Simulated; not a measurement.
Input and command of a calculation (plane waves; scalar-relativistic PAW potentials unless the input names others):

```yaml
crystal:
  lattice:
    - [3.2711504299, 0.0, 0.0]
    - [-1.6355752149, 2.8328993719, 0.0]
    - [0.0, 0.0, 13.2206659015]
  atoms:
    - { symbol: W, position: [0.3333356327, 0.6666683499, 0.25] }
    - { symbol: W, position: [0.6959301271, 0.3547556732, 0.75] }
    - { symbol: Se, position: [0.2992366112, 0.6417061337, 0.623386149] }
    - { symbol: Se, position: [0.666698876, 0.3333569122, 0.123386149] }
    - { symbol: Se, position: [0.2992366112, 0.6417061337, 0.876613851] }
    - { symbol: Se, position: [0.666698876, 0.3333569122, 0.376613851] }
basis:
  ecutwfc: 420
kpoints:
  mp_grid: { grid: [12, 12, 2] }
hamiltonian:
  xc: pbesol
scf:
  occupations: { method: fixed }
  max_iter: 50
output:
  forces: true
  eigenvalues: true
  stress: true
```

```bash
dft run input.yaml --threads 2 --pin off --max-ram 5120MiB --backend cpu --events-out ev --progress --plain --runs-dir out
```

Abridged log:
```
Basis set: ecut = 420 eV, 2457 PW (Γ), exchange–correlation on 48×48×180 points (8 copies of the dense FFT grid, shifted against one another)
Bands: 56, of which v1, the nominal top of the filled ones, is band 46 counted from 1 (45 counted from 0)
Symmetry: 2 space group operations
k-points: 148 of 288 (time reversal used)
SCF iter   1: F=—  HF=-42213.200579 eV  |F-HF|=—  |Δ(HF+E_count)|=         —  Δρ=5.11e-3  dr2=3.03e-2  ethr=1.77e-3  ⟨swp⟩=5.0  Hψ=25332  notcnv=0  defer=1128
SCF iter   2: F=—  HF=-42213.201753 eV  |F-HF|=—  |Δ(HF+E_count)|=   1.17e-3  Δρ=2.80e-3  dr2=4.13e-3  ethr=3.29e-5  ⟨swp⟩=2.1  Hψ=12366  notcnv=0  defer=1183
SCF iter   3: F=—  HF=-42213.203088 eV  |F-HF|=—  |Δ(HF+E_count)|=   1.34e-3  Δρ=1.45e-3  dr2=1.27e-3  ethr=4.49e-6  ⟨swp⟩=2.3  Hψ=11228  notcnv=0  defer=1036
automatic band count: iteration 3 solves 55 bands in place of 56: the levels show a gap, and the empty bands left out lie too high to hold charge; the band table lists the bands solved (type scf.n_extra_bands for more)
SCF iter   4: F=—  HF=-42213.203713 eV  |F-HF|=—  |Δ(HF+E_count)|=   6.24e-4  Δρ=1.26e-4  dr2=4.45e-5  ethr=1.38e-6  ⟨swp⟩=2.0  Hψ=10486  notcnv=0  defer=1036
SCF iter   5: F=—  HF=-42213.203724 eV  |F-HF|=—  |Δ(HF+E_count)|=   1.13e-5  Δρ=5.34e-5  dr2=8.38e-6  ethr=4.83e-8  ⟨swp⟩=2.0  Hψ=14401  notcnv=0  defer=288
SCF iter   6: F=—  HF=-42213.203723 eV  |F-HF|=—  |Δ(HF+E_count)|=   1.02e-6  Δρ=3.21e-5  dr2=2.79e-6  ethr=9.11e-9  ⟨swp⟩=2.0  Hψ=14409  notcnv=0  defer=291
SCF iter   7: F=—  HF=-42213.203723 eV  |F-HF|=—  |Δ(HF+E_count)|=   7.30e-8  Δρ=1.25e-5  dr2=4.61e-7  ethr=3.03e-9  ⟨swp⟩=2.0  Hψ=9948  notcnv=0  defer=291
SCF iter   8: F=-42213.203723 eV  HF=-42213.203723 eV  |F-HF|=8.50e-9  |Δ(HF+E_count)|=   7.71e-8  Δρ=4.27e-6  dr2=3.87e-8  ethr=1.09e-10  ⟨swp⟩=11.2  Hψ=36658  notcnv=0
SCF 1 converged in 8 iterations: F = -42213.203723 eV  dr2 = 3.87e-8
SCF converged after 8 iterations
Free energy (F): -42213.203723 eV
Harris-Foulkes:  -42213.203723 eV  (|F-HF|=8.50e-9)
Internal energy: -42213.203723 eV  (E = F + TS)
E sigma→0 (E₀):  -42213.203723 eV
Fermi energy:    12.545228 eV
--- Forces (eV/Å), atoms counted from 1 ---
  atom   1  W     -0.00146012    -0.00076766     0.00000000
  atom   2  W     -2.61872471    -2.41896753     0.00000000
  atom   3  Se     1.31010003     1.21084774    -0.42375616
  atom   4  Se    -0.00000786    -0.00098037    -0.00534992
  atom   5  Se     1.31010003     1.21084774     0.42375616
  atom   6  Se    -0.00000786    -0.00098037     0.00534992
--- Stress (GPa, compression-positive) ---
        1.922922       1.269910       0.000000
        1.269910      -0.732267       0.000000
        0.000000       0.000000       1.858363
  P = ⅓ Tr σ = 1.0163 GPa (10.163 kbar)
```

One setting here is unusual or wrong in general: fixed occupations typed without regard to the gap (scf.occupations: {"method": "gaussian", "width": 0.05} → {"method": "fixed"}). For this cell it did little harm to the result: the run converged in 8 SCF iterations (reference: 8) with an energy at zero smearing within 0.01 meV/atom of the reference's, pressure 1.02 GPa, largest force 3.565 eV/Å, gap on the mesh 1.00 eV. A reference run from the same start on usual settings converged with pressure 1.02 GPa, largest force 3.565 eV/Å, gap on the mesh 1.00 eV.

Time: 52 s on 2 threads of Arm Neoverse V1 (shared host), peak memory 0.86 GiB.